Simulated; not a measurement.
## Stress against strain in HgTe

```yaml
crystal:
  lattice:
    - [0.00000, 3.22350, 3.22350]
    - [3.22350, 0.00000, 3.22350]
    - [3.22350, 3.22350, 0.00000]
  atoms:
    - { symbol: Hg, position: [0.00000, 0.00000, 0.00000] }
    - { symbol: Te, position: [0.75000, 0.75000, 0.75000] }
```

Atom numbers follow the list: Hg1, Te2.

The cell is COD entry 1539232, as deposited and not checked against the literature; nothing was relaxed.

Spin–orbit coupling is left out, though it moves levels of the heavy atoms by tenths of an eV or more.

All numbers below come from DFT, LDA, all-electron LAPW, scalar-relativistic.

Numerical set-up: a Γ-centred 11×11×11 k mesh, Fermi–Dirac smearing of 0.03 eV, basis error target 0.5 meV/atom, no spin polarisation.

The strain is applied along the Cartesian axes of the cell as listed (the other components stay zero). Fractional coordinates are held (clamped ions).

σ is the change of stress from the unstrained cell, whose pressure is -0.26 GPa (positive in compression); in σ tension is positive, so slopes are stress–strain coefficients at that pressure. In a metal the k mesh adds noise.

Only quantities that a quadratic follows smoothly over the whole series are listed; rougher ones are left out.

```tsv
εxx = εyy	σzz (GPa)	σxx (GPa)
-0.0300	-2.95	-3.42
-0.0200	-1.84	-2.17
-0.0100	-0.86	-1.03
0.0000	0.00	0.00
0.0100	0.76	0.93
0.0300	2.00	2.53
```

Problem. Fit the series and read off the stiffness at zero strain.

Solution. Least-squares fits y = p0 + p1 x + p2 x² to the rows give σzz (GPa): p1 = 82.2, p2 = -530; σxx (GPa): p1 = 99, p2 = -490. So 2 C12 = 82 GPa and C11 + C12 = 99 GPa.

Problem. One run, at εxx = εyy = 0.0200, is withheld. Predict its row.

Solution. The fits give 1.44, 1.78; the run gave 1.42, 1.77.

Run times: 7 timed runs behind this (inputs of 2 atoms) took 56 to 84 s of wall time each (median 60 s), on one thread of Arm Neoverse V2 or Intel Xeon 6975P-C (Granite Rapids). Launch command: `dft run input.yaml --threads 1 --pin off --max-ram 3072MiB --backend cpu --events-out ev --progress --plain --runs-dir out`. The hosts were shared, and the program was a development build.
